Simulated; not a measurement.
Input, command and steps of a relaxation.

```yaml
crystal:
  lattice:
    - [3.4945185007, 0.0, 0.0]
    - [-1.7472592503, 3.0263417956, 0.0]
    - [0.0, 0.0, 5.9935508884]
  atoms:
    - { symbol: Ca, position: [0.0, 0.0, 0.5] }
    - { symbol: Mg, position: [0.3333333333, 0.6666666667, 0.859825397] }
    - { symbol: Mg, position: [0.6666666667, 0.3333333333, 0.140174603] }
    - { symbol: "N", position: [0.3333333333, 0.6666666667, 0.2329937017] }
    - { symbol: "N", position: [0.6666666667, 0.3333333333, 0.7670062983] }
basis:
  ecutwfc: 500
kpoints:
  mp_grid: { grid: [9, 9, 4] }
hamiltonian:
  xc: r2scan
scf:
  occupations: { method: gaussian, width: 0.02 }
output:
  forces: true
  stress: true
  eigenvalues: true
relax:
  adjacent_minimum: "off"
  f_tol: 0.01
  max_steps: 30
  cell: { stress_tol: 0.1, fix: [volume] }
```

```bash
dft run input.yaml --threads 1 --pin off --max-ram 2560MiB --backend cpu --events-out ev --progress --plain --runs-dir out
```

Level of theory: DFT r2SCAN, scalar-relativistic, plane waves, PAW.

The volume is held at 0.97 times that of the relaxed cell.

Of 4 frames 3 are shown, positions in Å and forces in eV/Å; the SCF threshold varies from step to step. Steps run on the plane waves of an earlier cell, with a Pulay correction in the pressure. The basis is chosen afresh for the last frame, the zero of the energies, and at times for earlier ones too; energy and pressure step there, also at an unchanged geometry.

```xyz
5
Lattice="3.4945 0.0000 0.0000 -1.7473 3.0263 0.0000 0.0000 0.0000 5.9936" Properties=species:S:1:pos:R:3:forces:R:3 pbc="T T T" step=1 free_energy_over_end_meV_per_atom=0.13 pressure_GPa=3.69
Ca    0.0000    0.0000    2.9968    0.0000    0.0000    0.0000
Mg    0.0000    2.0176    5.1534    0.0000    0.0000    0.0045
Mg    1.7473    1.0088    0.8401    0.0000    0.0000   -0.0045
N     0.0000    2.0176    1.3965    0.0000    0.0000    0.0698
N     1.7473    1.0088    4.5971    0.0000    0.0000   -0.0698
5
Lattice="3.4989 0.0000 0.0000 -1.7495 3.0301 0.0000 0.0000 0.0000 5.9785" Properties=species:S:1:pos:R:3:forces:R:3 pbc="T T T" step=2 free_energy_over_end_meV_per_atom=0.00 pressure_GPa=3.58
Ca    0.0000    0.0000    2.9893    0.0000    0.0000    0.0000
Mg    0.0000    2.0201    5.1383    0.0000    0.0000    0.0153
Mg    1.7495    1.0100    0.8402    0.0000    0.0000   -0.0153
N     0.0000    2.0201    1.3986    0.0000    0.0000    0.0074
N     1.7495    1.0100    4.5799    0.0000    0.0000   -0.0074
5
Lattice="3.4985 0.0000 0.0000 -1.7492 3.0297 0.0000 0.0000 0.0000 5.9801" Properties=species:S:1:pos:R:3:forces:R:3 pbc="T T T" step=4 free_energy_over_end_meV_per_atom=0.00 pressure_GPa=3.58
Ca    0.0000    0.0000    2.9900    0.0000    0.0000    0.0000
Mg    0.0000    2.0198    5.1405    0.0000    0.0000    0.0006
Mg    1.7492    1.0099    0.8396    0.0000    0.0000   -0.0006
N     0.0000    2.0198    1.3995    0.0000    0.0000   -0.0024
N     1.7492    1.0099    4.5806    0.0000    0.0000    0.0024
```

The run took 59 s on 1 thread of Arm Neoverse N1, on a shared host, peak memory 0.51 GiB.